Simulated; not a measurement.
# LiMnAs (P4/nmm): band structure with PBE

Aim: the band structure of LiMnAs with PBE.

All numbers are computed with an electronic-structure code; they aren't measurements. Logs are shortened: lines on timing, memory, paths and dates and some standing lists are left out, and cuts for length are marked.

## (1) The crystal as given

It takes space group P4/nmm (No. 129, tetragonal). Conventional cell: a = 4.263 Å, b = 4.263 Å, c = 6.179 Å, α = 90.00°, β = 90.00°, γ = 90.00°. Around As (site symmetry 4mm) lie 4 Mn at 2.60 Å and 4 Li at 2.66 Å. Mn (site symmetry -4m2) has 4 As at 2.60 Å as nearest neighbours. Li (site symmetry -4m2) is surrounded by 4 As at 2.66 Å and 4 Li at 3.01 Å.

## (2) Band structure, PBE, collinear spin, ferromagnetic start

input.yaml

```yaml
crystal:
  lattice:
    - [4.263, 0.0, 0.0]
    - [0.0, 4.263, 0.0]
    - [0.0, 0.0, 6.179]
  atoms:
    - { symbol: As, position: [0.5, 0.0, 0.242] }
    - { symbol: As, position: [0.0, 0.5, 0.758] }
    - { symbol: Mn, position: [0.5, 0.5, 0.0], spin: 4.0 }
    - { symbol: Mn, position: [0.0, 0.0, 0.0], spin: 4.0 }
    - { symbol: Li, position: [0.5, 0.5, 0.5] }
    - { symbol: Li, position: [0.0, 0.0, 0.5] }
hamiltonian:
  xc: pbe
  pseudopotentials: { kind: paw }
magnetization:
  spin_polarized: true
kpoints:
  mp_grid: { grid: [6, 6, 5] }
  band_path:
    path:
      - [[0.0, 0.0, 0.0], [0.0, 0.5, 0.0], [0.5, 0.5, 0.0], [0.0, 0.0, 0.0], [0.0, 0.0, 0.5], [0.0, 0.5, 0.5], [0.5, 0.5, 0.5], [0.0, 0.0, 0.5]]
      - [[0.0, 0.5, 0.0], [0.0, 0.5, 0.5]]
      - [[0.5, 0.5, 0.0], [0.5, 0.5, 0.5]]
    npoints: 14
scf:
  occupations: { method: fermi_dirac, width: 0.05 }
  n_extra_bands: 15
output:
  forces: true
  stress: true
  eigenvalues: true
  fatbands: false
  write_density: true
  write_potential: true
  elf: true
  volumetric_format: npy
```

Potentials or basis: built-in PAW.

On the command line:

```console
dft run input.yaml --threads 2 --pin off --max-ram 5632MiB --backend cpu --events-out ev --progress --plain --runs-dir out
```

The program printed:

```text
Warning: RAYON_NUM_THREADS=2 ignored (pool sized by the plan → 2); use --threads N
scf.n_extra_bands = 15 over 33 filled bands (N_el = 66.0): the run solves 48 bands
Engine: dft, aarch64-unknown-linux-gnu
Pseudopotentials: kind: paw
Pseudopotential: As, paw, valence charge 15, recommended cutoff 420 eV (normal), As.paw
Pseudopotential: Mn, paw, valence charge 15, recommended cutoff 420 eV (normal), Mn.paw
Pseudopotential: Li, paw, valence charge 3, recommended cutoff 420 eV (normal), Li.paw
Functional definition: PBE
  parameter kappa = 0.804
  parameter beta = 0.06672455060314922
  exchange = pbe_x(kappa = kappa, mu = beta*pi^2/3)
  correlation = pbe_c(beta = beta)
Crystal: 6 atoms, lattice volume = 112.292 Å³
Basis set: ecut = 420 eV, 2189 PW (Γ), exchange–correlation on 60×60×90 points (8 copies of the dense FFT grid, shifted against one another)
Bands: 48, of which v1, the nominal top of the filled ones, is band 33 counted from 1 (32 counted from 0)
Symmetry: 16 space group operations
Space group: P4/nmm (ITA 129), of the structure as read, at distance tolerance 4.8e-5 Å
Magnetic group: BNS 129.411 (UNI 1071), of the structure as read, at distance tolerance 4.8e-5 Å
k-points: 30 of 180
Non-local potential: As, projectors of the file, l = 0: 2, l = 1: 2, l = 2: 3, l = 3: 1
Non-local potential: Mn, projectors of the file, l = 0: 3, l = 1: 2, l = 2: 3, l = 3: 1
Non-local potential: Li, projectors of the file, l = 0: 3, l = 1: 2, l = 2: 1
PAW form: soft (Blöchl's): semilocal exchange-correlation on the pseudo side does not see the compensation charge
PAW one-centre angular grid: As, 590 points (default); XC on 64 Gauss nodes
PAW one-centre angular grid: Mn, 590 points (default); XC on 64 Gauss nodes
PAW one-centre angular grid: Li, 110 points (default); XC on 64 Gauss nodes
Initial density: superposition of atomic densities (chi_scale 0.1, normalization cell, long waves kept (reshape's long-wave potential 0.04 eV rms))
Starting moments: Σ|m| = 8 μB on 2 of 6 sites
Initial wavefunctions: pseudopotential atomic-orbital guess
Functional: x = pbe(κ = 0.804, μ = 0.2195149727645171), c = pbe(β = 0.06672455060314922)
SCF iter   1: F=—  HF=-17920.363668 eV  |F-HF|=—  |Δ(HF+E_count)|=         —  Δρ=5.06e-2 (↑5.06e-2 ↓2.80e-2)  dr2=6.18e0  dr2_m=2.07e-1  M=8.059 μB ∫|m|=8.261 μB  β_m=0.30  ethr=3.10e-3  ⟨swp⟩=5.3  Hψ=9881  notcnv=0  defer=48
Mixer restart at iter 1: flushing history
preconditioner: auto → Kerker (q_TF=auto, 2.497 Å⁻¹)  [metal: Δε(μ)=0.001 eV  Ē_g=8.144 eV  σ=0.050 eV  W_gap=0.00  n_scr=28 (ndim 8)  ℏωp=17.9 eV  f_vac=0.000  D(μ)=4.63/eV (n_scr^D=36)]
spin=Collinear: Kerker preconditioning applied to the charge; magnetization (m = ρ↑ − ρ↓) channel mixes plain (no charge-response kernel on spin).
SCF iter   2: F=—  HF=-17920.716215 eV  |F-HF|=—  |Δ(HF+E_count)|=   3.53e-1  Δρ=2.10e-2 (↑2.10e-2 ↓1.61e-2)  dr2=1.67e0  dr2_m=3.40e-2  M=8.059 μB ∫|m|=8.271 μB  β_m=0.41  ethr=3.10e-3  ⟨swp⟩=2.8  Hψ=5066  notcnv=0  defer=374
SCF iter   3: F=—  HF=-17920.994321 eV  |F-HF|=—  |Δ(HF+E_count)|=   2.78e-1  Δρ=8.57e-3 (↑6.62e-3 ↓8.57e-3)  dr2=3.79e-1  dr2_m=6.27e-3  M=8.033 μB ∫|m|=8.269 μB  β_m=0.65  ethr=2.53e-3  ⟨swp⟩=2.0  Hψ=3944  notcnv=0  defer=384
SCF iter   4: F=—  HF=-17920.953980 eV  |F-HF|=—  |Δ(HF+E_count)|=   4.03e-2  Δρ=4.16e-3 (↑3.79e-3 ↓4.16e-3)  dr2=6.02e-2  dr2_m=6.59e-4  M=8.129 μB ∫|m|=8.384 μB  β_m=0.79  ethr=5.74e-4  ⟨swp⟩=2.9  Hψ=4390  notcnv=0  defer=378
SCF iter   5: F=—  HF=-17920.977915 eV  |F-HF|=—  |Δ(HF+E_count)|=         —  Δρ=2.54e-3 (↑1.38e-3 ↓2.54e-3)  dr2=1.26e-2  dr2_m=2.67e-3  M=8.222 μB ∫|m|=8.465 μB  β_m=0.79  ethr=9.12e-5  ⟨swp⟩=2.1  Hψ=4101  notcnv=0  defer=369
Mixer restart at iter 5: flushing history
SCF iter   6: F=—  HF=-17920.980548 eV  |F-HF|=—  |Δ(HF+E_count)|=   2.63e-3  Δρ=1.45e-3 (↑1.45e-3 ↓1.45e-3)  dr2=5.29e-3  dr2_m=1.63e-3  M=8.265 μB ∫|m|=8.503 μB  β_m=0.70  ethr=1.91e-5  ⟨swp⟩=2.0  Hψ=3632  notcnv=0  defer=369
SCF iter   7: F=—  HF=-17920.981625 eV  |F-HF|=—  |Δ(HF+E_count)|=   1.08e-3  Δρ=1.13e-3 (↑1.13e-3 ↓3.83e-4)  dr2=2.24e-3  dr2_m=2.13e-4  M=8.277 μB ∫|m|=8.516 μB  β_m=0.68  ethr=8.02e-6  ⟨swp⟩=2.0  Hψ=4162  notcnv=0  defer=369
SCF iter   8: F=—  HF=-17920.981216 eV  |F-HF|=—  |Δ(HF+E_count)|=   4.09e-4  Δρ=4.92e-4 (↑2.16e-4 ↓4.92e-4)  dr2=3.64e-4  dr2_m=8.72e-5  M=8.288 μB ∫|m|=8.526 μB  β_m=0.84  ethr=3.39e-6  ⟨swp⟩=2.0  Hψ=5105  notcnv=0  defer=369
SCF iter   9: F=—  HF=-17920.981503 eV  |F-HF|=—  |Δ(HF+E_count)|=   2.87e-4  Δρ=2.31e-4 (↑2.31e-4 ↓1.97e-4)  dr2=1.56e-4  dr2_m=2.94e-5  M=8.272 μB ∫|m|=8.513 μB  β_m=0.92  ethr=5.52e-7  ⟨swp⟩=2.0  Hψ=3495  notcnv=0  defer=369
SCF iter  10: F=—  HF=-17920.981593 eV  |F-HF|=—  |Δ(HF+E_count)|=   8.97e-5  Δρ=8.47e-5 (↑5.93e-5 ↓8.47e-5)  dr2=3.12e-5  dr2_m=2.40e-6  M=8.272 μB ∫|m|=8.513 μB  β_m=0.79  ethr=2.36e-7  ⟨swp⟩=2.3  Hψ=3750  notcnv=0  defer=369
SCF iter  11: F=—  HF=-17920.981596 eV  |F-HF|=—  |Δ(HF+E_count)|=   2.80e-6  Δρ=3.63e-5 (↑1.63e-5 ↓3.63e-5)  dr2=3.90e-6  dr2_m=3.29e-7  M=8.271 μB ∫|m|=8.512 μB  β_m=0.77  ethr=4.73e-8  ⟨swp⟩=2.0  Hψ=4222  notcnv=0  defer=369
SCF iter  12: F=—  HF=-17920.981598 eV  |F-HF|=—  |Δ(HF+E_count)|=   2.32e-6  Δρ=5.40e-6 (↑4.67e-6 ↓5.40e-6)  dr2=1.23e-7  dr2_m=3.46e-9  M=8.272 μB ∫|m|=8.512 μB  β_m=0.88  ethr=5.91e-9  ⟨swp⟩=2.0  Hψ=3586  notcnv=0  defer=369
SCF iter  13: F=—  HF=-17920.981599 eV  |F-HF|=—  |Δ(HF+E_count)|=   2.26e-7  Δρ=1.81e-6 (↑1.21e-6 ↓1.81e-6)  dr2=1.01e-8  dr2_m=3.36e-10  M=8.272 μB ∫|m|=8.512 μB  β_m=0.94  ethr=1.87e-10  ⟨swp⟩=2.0  Hψ=3601  notcnv=0  defer=369
SCF iter  14: F=-17920.981599 eV  HF=-17920.981599 eV  |F-HF|=1.10e-8  |Δ(HF+E_count)|=   9.78e-9  Δρ=2.33e-6 (↑6.95e-7 ↓2.33e-6)  dr2=1.32e-8  dr2_m=1.41e-9  M=8.272 μB ∫|m|=8.512 μB  ethr=1.53e-11  ⟨swp⟩=11.2  Hψ=17658  notcnv=0
SCF 1 converged in 14 iterations: F = -17920.981599 eV  dr2 = 1.32e-8
WARN: an SCF from antiferromagnetic starting moments (0.00, 0.00, -4.00, 4.00, 0.00, 0.00 Bohr magnetons, atom by atom) was not made, by what the run has read of turns of its moments that order reads lower: the deck asks for what bars it, or types moments that do (magnetization.spin_polarized, in the input reference, names some of the keys), or the run goes by scf.lower_state_search: light, the default, which as a rule tries one only behind a close that has lost an order of both signs, or on which an open d or half-filled 4f shell of a PAW file has lost a moment that was set nearer to Hund's than to what is left; or, under a Hubbard U, one that names an f shell that the input leaves bare beside given moments, or a larger moment for a shell of low spin that is given one. standard, with a start from the atoms, tries one behind each close (in a relaxation, ahead of its steps or at their end). To set out from that order, type those moments (crystal.atoms[].spin; where shells were raised to Hund's moment, beside crystal.symmetry.detect: false) under scf.lower_state_search: light. The bands of the close that named these starting moments, or of the one ahead of a search that led to it (under cold or Methfessel-Paxton smearing those of the Gaussian ahead of it) read a cost of -711.39 meV for the turn to them, carried on from a small turn (-711.39 by the pairs of d shells alone)
NSCF: frozen V_eff on 129 k-points
SCF converged after 14 iterations
Magnetization: 8.2717 μB (37.1358 up, 28.8642 down)
Absolute magnetization: 8.5149 μB (∫|ρ↑−ρ↓|, with the PAW one-centre terms)
Spin contamination: 0.1862 ħ² per cell (⟨S²⟩ above its minimum at these occupations)
Per-site moments (μB) at R_I (Å): [(-0.03221765309159755, 1.0740273971099703), (-0.03221765309159742, 1.0740273971099705), (3.7619890658444657, 1.0740273971099703), (3.7619890658444657, 1.0740273971099703), (0.033115793604749644, 1.097956023961829), (0.0331157936047499, 1.097956023961829)]
Free energy (F): -17920.981599 eV
Harris-Foulkes:  -17920.981599 eV  (|F-HF|=1.10e-8)
Internal energy: -17920.946162 eV  (E = F + TS)
E sigma→0 (E₀):  -17920.963880 eV
Entropy (-TS):   -0.035436 eV (-5.906 meV/atom)
Fermi energy:    8.088607 eV
--- Per-component energies (eV) ---
  E_band       = -1347.755258
  E_kinetic    = 851.088152
  E_local      = -9999.360593  (includes V_loc(G=0)·N_el)
  E_nonlocal   = -907.204810
  E_hartree    = 4677.920483
  E_xc         = -402.559553
  E_vxc        = -470.953329  (∫ρ·V_xc dr)
  E_paw        = -6324.447139  (= ΣΔE_a)
  E_vpaw       = -177.158621  (= ΣTr[D̂ρ^β])
  E_aug_tail   = 0.000010  (compensation charges beyond the density's cutoff)
  E_ewald      = -5816.382714
  E_smearing   = -0.035436  (= −TS)
  E_closure    = -0.000000  (closes the sum)
  Σ components = -17920.981599   (vs F -17920.981599, Δ=0.00e0)
--- Forces (eV/Å), atoms counted from 1 ---
  atom   1  As     0.00000000     0.00000000    -0.51949615
  atom   2  As     0.00000000     0.00000000     0.51949615
  atom   3  Mn     0.00000000     0.00000000     0.00000000
  atom   4  Mn     0.00000000     0.00000000    -0.00000000
  atom   5  Li     0.00000000     0.00000000     0.00000000
  atom   6  Li     0.00000000     0.00000000    -0.00000000
  max |Σ_I F_I| component: 6.94e-18 eV/Å
--- Stress (GPa, compression-positive) ---
       -2.229079       0.000000       0.000000
        0.000000      -2.229079       0.000000
        0.000000       0.000000      -2.264245
  P = ⅓ Tr σ = -2.2408 GPa (-22.408 kbar)
--- Band table (eV; the first three rows and the last of 60) ---
  k-point 0 ↑: bands = ["-73.1378", "-73.1302", "-42.0790", "-42.0699", "-41.8174", "-41.8174", "-41.7719", "-41.7719", "-38.2720", "-38.2570", "-27.0612", "-27.0607", "-27.0598", "-27.0598", "-27.0594", "-27.0594", "-27.0500", "-27.0499", "-27.0479", "-27.0476", "-3.4748", "-2.4624", "3.0967", "4.1183", "4.3032", "4.3032", "4.8383", "5.0462", "5.0462", "5.5636", "5.9255", "6.2413", "6.5260", "6.5260", "6.8603", "8.4908", "9.2000", "9.2000", "9.4120", "10.3307", "11.2255", "11.7189", "11.8191", "11.8191", "16.7227", "17.2048", "17.2100", "17.2100"]
  k-point 1 ↑: bands = ["-73.1378", "-73.1302", "-42.0790", "-42.0699", "-41.8174", "-41.8174", "-41.7719", "-41.7719", "-38.2720", "-38.2570", "-27.0613", "-27.0607", "-27.0598", "-27.0598", "-27.0595", "-27.0595", "-27.0500", "-27.0499", "-27.0479", "-27.0476", "-3.4183", "-2.5464", "3.1997", "4.0261", "4.2450", "4.2450", "4.8386", "5.1213", "5.1213", "5.5559", "5.9976", "6.2413", "6.6243", "6.6243", "6.8603", "8.0458", "8.8283", "8.8283", "10.0601", "10.4950", "11.1593", "11.8324", "12.3459", "12.3459", "15.1823", "16.2696", "16.2696", "16.6934"]
  k-point 2 ↑: bands = ["-73.1378", "-73.1302", "-42.0790", "-42.0699", "-41.8174", "-41.8174", "-41.7719", "-41.7719", "-38.2720", "-38.2570", "-27.0614", "-27.0606", "-27.0597", "-27.0597", "-27.0595", "-27.0595", "-27.0500", "-27.0499", "-27.0478", "-27.0476", "-3.2964", "-2.7116", "3.4571", "3.7867", "4.1690", "4.1690", "4.8390", "5.2196", "5.2196", "5.5434", "6.0968", "6.2414", "6.8569", "6.8569", "6.8603", "7.7010", "8.2672", "8.2672", "10.7051", "10.9224", "11.0855", "11.9841", "13.4613", "13.4613", "14.1529", "14.8019", "14.8019", "15.3715"]
  k-point 29 ↓: bands = ["-69.0299", "-69.0299", "-38.2403", "-38.2403", "-37.9411", "-37.9411", "-37.8556", "-37.8556", "-37.7898", "-37.7898", "-27.0668", "-27.0668", "-27.0624", "-27.0624", "-27.0617", "-27.0617", "-27.0585", "-27.0585", "-27.0503", "-27.0503", "-2.3731", "-2.3731", "3.9313", "3.9313", "5.2043", "5.2043", "5.3468", "5.3468", "8.0697", "8.0697", "8.2027", "8.2027", "9.3569", "9.3569", "9.5158", "9.5158", "10.4869", "10.4869", "12.2662", "12.2662", "13.9980", "13.9980", "14.4945", "14.4945", "15.4754", "15.4754", "18.1995", "18.1995"]
```

Run time: 35 s. Hardware: 2 threads of Arm Neoverse V1, shared host; peak memory 0.81 GiB.

Results:

- Free energy: -17920.9816 eV
- Pressure: -2.2 GPa
- Largest force: 0.519 eV/Å
- Band gap on the k mesh: none (metal or under the smearing width)
- Net moment: 8.27 μB per cell
- Absolute moment: 8.51 μB per cell
- Site moments: As -0.03; Mn +3.76; Li +0.03 μB

Forces on the atoms (eV/Å):
```
As   0.000  0.000 -0.519
As   0.000  0.000  0.519
Mn   0.000  0.000  0.000
Mn   0.000  0.000  0.000
Li   0.000  0.000  0.000
Li   0.000  0.000  0.000
```

Levels at the corners of the path, in eV from the Fermi level:
Spin up:
| point | band 34 | band 35 | band 36 | band 37 | band 38 | band 39 | band 40 | band 41 |
| --- | --- | --- | --- | --- | --- | --- | --- | --- |
| Γ | -1.56 | -1.23 | 0.40 | 1.11 | 1.11 | 1.32 | 2.24 | 3.14 |
| X | -2.41 | -0.98 | -0.98 | 0.11 | 0.11 | 3.25 | 3.25 | 5.01 |
| M | -2.16 | -1.75 | -1.75 | -1.07 | -1.07 | 1.86 | 1.86 | 3.42 |
| Γ | -1.56 | -1.23 | 0.40 | 1.11 | 1.11 | 1.32 | 2.24 | 3.14 |
| Z | -1.17 | -1.17 | -0.43 | 0.07 | 0.07 | 2.78 | 2.85 | 2.99 |
| R | -2.47 | 0.08 | 0.08 | 0.26 | 0.26 | 2.47 | 2.47 | 4.29 |
| A | -2.16 | -1.98 | -1.98 | -0.96 | -0.96 | 4.10 | 4.10 | 4.92 |
| Z | -1.17 | -1.17 | -0.43 | 0.07 | 0.07 | 2.78 | 2.85 | 2.99 |
| X | -2.41 | -0.98 | -0.98 | 0.11 | 0.11 | 3.25 | 3.25 | 5.01 |
| R | -2.47 | 0.08 | 0.08 | 0.26 | 0.26 | 2.47 | 2.47 | 4.29 |
| M | -2.16 | -1.75 | -1.75 | -1.07 | -1.07 | 1.86 | 1.86 | 3.42 |
| A | -2.16 | -1.98 | -1.98 | -0.96 | -0.96 | 4.10 | 4.10 | 4.92 |
Spin down:
```csv
point,band 27,band 28,band 29,band 30,band 31,band 32
Γ,-2.11,-2.11,-0.40,0.82,1.00,1.05
X,-2.12,-2.12,0.55,0.55,0.70,0.70
M,-2.45,-2.45,-0.39,-0.39,0.00,0.00
Γ,-2.11,-2.11,-0.40,0.82,1.00,1.05
Z,-1.93,-1.93,-0.40,0.61,0.74,1.43
R,-2.12,-2.12,0.50,0.50,0.71,0.71
A,-2.77,-2.77,0.01,0.01,0.12,0.12
Z,-1.93,-1.93,-0.40,0.61,0.74,1.43
X,-2.12,-2.12,0.55,0.55,0.70,0.70
R,-2.12,-2.12,0.50,0.50,0.71,0.71
M,-2.45,-2.45,-0.39,-0.39,0.00,0.00
A,-2.77,-2.77,0.01,0.01,0.12,0.12
```

Caveat: the magnetic or orbital state may not be the lowest; only a ferromagnetic start was run, and an antiferromagnetic order may lie lower in energy.
